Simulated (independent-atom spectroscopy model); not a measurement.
Ti₄AlN₃: microprobe k-ratios

Material: Ti₄AlN₃, density 4.775 g/cm³ (from a cell in the Crystallography Open Database). k-ratios are calculated against notional pure-element standards by Monte Carlo with 8000 tracks; absorption is included, secondary fluorescence is not, and H to Be give no line. Absorption of lines under 1 keV comes from tables that are poor there, so their k-ratios are uncertain by tens of per cent; lines near an edge of the matrix are ill-defined too.

Input settings:

```yaml
task: "epma"
elements: ["Ti", "Al", "N"]
counts: [4, 1, 3]
density: 4.775   # g/cm^3
beam_energy: 20.0   # keV
take_off_angle: 52.5   # deg
```

Beam 20 keV at normal incidence, take-off angle 52.5°.

```
 line  mass share (%)  k-ratio  k / mass fraction  escaping fraction  mean depth (nm)
Ti Kα            73.5    0.703               0.96               0.96              560
Al Kα            10.3   0.0685               0.66               0.54              640
 N Kα            16.1    0.101               0.63               0.26              690
```

Run: 1.1 s of CPU time on 1 thread of Intel(R) Xeon(R) Processor @ 2.60GHz (shared host), peak memory 0.87 GiB. The time includes the standards where they had not yet been cached.
